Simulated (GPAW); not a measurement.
The system is MnAu.

```
CELL_PARAMETERS angstrom
3.20776 0.00000 0.00000
0.00000 3.20776 0.00000
0.00000 0.00000 3.20776
ATOMIC_POSITIONS crystal
Au 0.00000 0.00000 0.00000
Mn 0.50000 0.50000 0.50000
```

The cell comes from a database or a generator and needn't be the stable form of this composition.

Base run:

* Program: GPAW 26.7.0
* Functional: LDA
* Potentials or basis: the program's PAW data sets (release 1.2.1) made for this functional
* Cutoff: 600 eV
* Basis: pw
* k mesh: 8 × 8 × 8
* Occupations: fermi-dirac, width 0.05 eV
* Spin: collinear spin, ferromagnetic start
* Starting moments: [0.0, 4.0] μB

Its results: pressure -10.7 GPa; net moment 3.94 μB per cell; site moments Au +0.06; Mn +3.65 μB.

Q: The run is repeated on the same cell with these changes: functional from LDA to PBEsol; potentials or basis from the program's PAW data sets (release 1.2.1) made for this functional to PAW data sets generated in the run's folder for this functional. What comes out?

A: Pressure -5.2 GPa; net moment 4.03 μB per cell; site moments Au +0.06; Mn +3.75 μB.

Caveats: with these Cu and Au data sets, volumes or pressures lay over 1.5 % or 2 GPa off other programs in two to four cells of ten.

Wall-clock times with 2 atoms in the input: LDA band structure, 87 s; PBEsol band structure, 94 s. They ran on one thread of Arm Neoverse V1. Each time covers all that its run computed. The hosts were shared with other jobs.
